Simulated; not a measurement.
LiTiTe2, space group P-3m1: an equation of state with a fit, run with the DFT code, driven from Python.

The script, `litite2_eos.py`:
```python
# -*- coding: utf-8 -*-
"""Energy against volume for LiTiTe2, with a fit."""

import dft as az
from ase.eos import EquationOfState
from ase.units import GPa
import numpy as np

vectors0 = np.array([
    [4.002146, 0.0, 0.0],
    [-2.001073, 3.46596, 0.0],
    [0.0, 0.0, 6.878548],
])
sites = [
    ("Li", (0.0, 0.0, 0.5)),
    ("Ti", (0.0, 0.0, 0.0)),
    ("Te", (1 / 3, 2 / 3, 0.238636)),
    ("Te", (2 / 3, 1 / 3, 0.761364)),
]


def on_lattice(cell):
    crystal = az.Crystal(lattice=az.Lattice.of(cell))
    for symbol, position in sites:
        crystal = crystal.atom(symbol, position)
    return crystal


def main():
    # scale the volume, keep shape and fractions
    volumes, energies, pressures = [], [], []
    for scale in np.linspace(0.88, 1.12, 7):
        cell = vectors0 * scale ** (1 / 3)
        model = (
            on_lattice(cell).calculation()
            .functional("pbesol")
            .occupations("Marzari-Vanderbilt", width=100 * az.meV)
            .basis(500)
            .kpoints(7, 7, 4)
            .stress()
        )
        rep = model.run(threads=1, backend="cpu").report
        volumes.append(abs(np.linalg.det(cell)) / len(sites))
        energies.append(rep["free_energy_ev"] / len(sites))
        pressures.append(np.trace(rep["stress_gpa"]) / 3)
        print(f"V = {volumes[-1]:8.4f} A^3/atom  F = {energies[-1]:.5f} eV/atom  P = {pressures[-1]:8.3f} GPa")

    eos = EquationOfState(volumes, energies, eos="sj")
    v0, e0, bulk = eos.fit()
    print(f"V0 = {v0:.4f} A^3/atom, E0 = {e0:.5f} eV/atom, B = {bulk / GPa:.1f} GPa")


if __name__ == "__main__":
    main()
```

Its results, one of them left out:

| V (Å³/atom) | F less the lowest row shown (meV/atom) |
| --- | --- |
| 20.991 | 17.94 |
| 21.945 | 0.16 |
| 22.899 | 0.00 |
| 23.854 | 13.94 |
| 24.808 | 39.15 |
| 25.762 | 73.35 |
| 26.716 | ? |

What is the missing energy at 26.716 Å³ an atom?

A third-order Birch-Murnaghan fit, E = E0 + (9 V0 B0 / 16) [(t - 1)³ B' + (t - 1)² (6 - 4t)] with t = (V0/V)^(2/3), through the 6 rows shown gives V0 = 22.422 Å³, B0 = 61.9 GPa, B' = 4.28 and E0 = -1.88 meV. At V = 26.716 Å³, t = 0.88976, and the fit extrapolates to 114.76 meV. The run gave 114.72 meV, a miss of 0.04 meV.

Caveats:
- No spin polarisation was allowed.
- Shape and fractional positions are held along the curve, so the bulk modulus is an upper value where they are free to relax.
- The mesh is modest for a metal, so energies can be off by several to tens of meV an atom and pressures by half a GPa or more; differences at equal mesh fare better.
- Pressure is positive in compression.
- The structure comes from a database of computed cells and needn't be a stable or known phase.
- Run time: 41 s on 1 thread of Arm Neoverse V1 (shared host), peak memory 0.5 GiB.
